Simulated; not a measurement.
Cs₂O₂ (Immm) from a database structure, relaxed with r2SCAN, was run under altered settings. All numbers are computed, without spin polarisation but where a row says otherwise.

```yaml
crystal:
  lattice:
    - [-2.15795, 3.22788, 3.77416]
    - [2.15795, -3.22788, 3.77416]
    - [2.15795, 3.22788, -3.77416]
  atoms:
    - { symbol: Cs, position: [0.25415, 0.25415, 0.00000] }
    - { symbol: Cs, position: [0.74585, 0.74585, 0.00000] }
    - { symbol: O, position: [0.61592, 0.00000, 0.61592] }
    - { symbol: O, position: [0.38408, 0.00000, 0.38408] }
```

The base run's other keys:
```yaml
kpoints:
  mp_grid: { grid: [6, 6, 6] }
hamiltonian:
  xc: pbe
scf:
  occupations: { method: fixed }
  n_extra_bands: 5
```

It takes 7 iterations with 2025 plane waves at 420 eV and 46 k points, and leaves a mean stress of +1.16 GPa. The gap over this mesh is 1.840 eV. It ran on 4 threads of Arm Neoverse V2, on a shared host.

Outcomes, with energy and stress as changes against the base:
```
                                    setting            outcome  ΔF (meV/atom)  Δ mean stress (GPa)  gap on the mesh (eV)  iterations  wall time
                       scf.n_extra_bands: 1          converged            0.0                 0.00                 1.840           6      1.2 s
                      scf.mixing.beta: 0.05          converged            0.0                 0.00                 1.840           8      1.5 s
hamiltonian.xc: r2scan (cutoff then 500 eV)          converged              –                -1.15                 2.214           7      3.4 s
            scf.mixing.preconditioner: none          converged            0.0                 0.00                 1.840           7      1.4 s
   scf.occupations: methfessel_paxton 0.001          converged            0.0                 0.00                 1.840           7      1.4 s
                scf.occupations: cold 0.001          converged            0.0                 0.00                 1.840           7      1.4 s
             crystal.symmetry.detect: false          converged            0.0                 0.00                 1.840           7      4.6 s
                           basis.xc_grid: 1          converged            0.0                 0.00                 1.840           7      1.4 s
                             accuracy: high          converged            0.0                 0.00                 1.840           9      1.7 s
                         scf.mixing.ndim: 2          converged            0.0                 0.00                 1.839          11      1.7 s
                scf.eigensolver.kind: dense            refused              –                    –                     –           –     0.11 s
                         basis.ecutwfc: 160  converged, warned          +8304                +2.11                 1.673          10     0.66 s
```
A dash marks a value that wasn't obtained or can't be compared. Stress is positive in compression. The base took 1.4 s.

- hamiltonian.xc: r2scan. The cutoff follows the functional, from 420 to 500 eV. The mean stress moves by -1.15 GPa and the gap on the mesh by +0.375 eV (to 2.214). It's another functional on the same cell, so totals aren't comparable.
- scf.eigensolver.kind: dense. The program doesn't start. Error: memory limit exceeded: the `scf loop` phase needs 4.83 GiB against the run's memory maximum of 4.50 GiB; largest carriers: dense eigenproblem matrices 2.89 GiB, dense eigenproblem work in flight 1.31 GiB, unmodelled-tail allowance 0.36 GiB, projector tables 0.13 GiB, projector lines and product scratch 0.04 GiB […]
- basis.ecutwfc: 160. 489 plane waves in place of 2025. The free energy moves by +8304 meV an atom, the mean stress by +2.11 GPa (single components by up to 6.7) and the gap on the mesh by -0.166 eV (to 1.673). The basis is too small: these are errors of the cutoff. Warned: cutoff below recommended, metallic iterate.

Within 1 meV an atom, 0.1 GPa and 0.005 eV of the base stay: scf.n_extra_bands: 1; scf.mixing.beta: 0.05; scf.mixing.preconditioner: none; scf.occupations: methfessel_paxton 0.001; scf.occupations: cold 0.001; crystal.symmetry.detect: false; basis.xc_grid: 1; accuracy: high; scf.mixing.ndim: 2.

The runs are scalar-relativistic, without spin-orbit coupling.
